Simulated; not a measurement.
# How much do the gradients of Ba₃MgNb₂O₉ depend on the method?

Cell: a COD entry whose atoms were relaxed with PBE, the cell held.

```cif
data_Ba3MgNb2O9
_symmetry_space_group_name_H-M 'P-3m1'
_symmetry_Int_Tables_number 164
_cell_length_a 5.7754
_cell_length_b 5.7754
_cell_length_c 7.0876
_cell_angle_alpha 90.000
_cell_angle_beta 90.000
_cell_angle_gamma 120.000
loop_
_atom_site_label
_atom_site_type_symbol
_atom_site_symmetry_multiplicity
_atom_site_Wyckoff_symbol
_atom_site_fract_x
_atom_site_fract_y
_atom_site_fract_z
Ba1 Ba 2 d 0.3333 0.6667 0.6666
Ba3 Ba 1 a 0.0000 0.0000 0.0000
Mg Mg 1 b 0.0000 0.0000 0.5000
Nb Nb 2 d 0.3333 0.6667 0.1790
O7 O 3 e 0.5000 0.0000 0.0000
O10 O 6 i 0.1712 0.3423 0.3261
```

One atom of each set is listed.

First run. Method: Kohn–Sham DFT, PBE, plane waves and PAW, scalar-relativistic, 420 eV cutoff, Γ-centred 5×5×3 k-points, Fermi–Dirac smearing 0.02 eV.

| site | V_zz (10²¹ V/m²) | η |
| --- | --- | --- |
| Ba1 | 0.25 | 0.00 |
| Ba3 | -0.17 | 0.00 |
| Mg | -0.11 | 0.00 |
| Nb | 0.96 | 0.00 |
| O7 | 1.63 | 0.02 |
| O10 | -0.53 | 0.68 |

Second run. The same atoms and settings, except that the functional is r2SCAN and the cutoff is 500 eV.

(1) Given the first result, estimate the second.

Answers

(1) 

```csv
site,V_zz,η,change of V_zz
Ba1,0.35,0.00,+0.10
Ba3,-0.31,0.00,-0.14
Mg,-0.11,0.00,0.00
Nb,0.92,0.00,-0.04
O7,1.85,0.03,+0.22
O10,0.47,0.92,–
```

The largest change of V_zz along a kept axis is on O7, from 1.63 to 1.85. In per cent, |V_zz| changes by -4 on Nb, +13 on O (all sites that start above 0.5, bar those whose gradient vanishes or changes sign or whose main axis turns by over 40°). On O10 the largest principal value lies along another axis in the second run, so the two V_zz can't be compared directly.

Without spin–orbit coupling (the program notes it for Ba and Nb) the gradients can shift by some per cent, and by up to a factor of two, as the program warns.

Time and hardware: of two timed runs behind this (inputs of 15 atoms), the shorter took 22 s of wall time and the longer 29 s, on one thread of Intel Xeon 6975P-C (Granite Rapids). Launch command: `dft run input.yaml --threads 1 --pin off --max-ram 2560MiB --backend cpu --events-out ev --progress --plain --runs-dir out`. The hosts were shared with other jobs. The program was a development build.
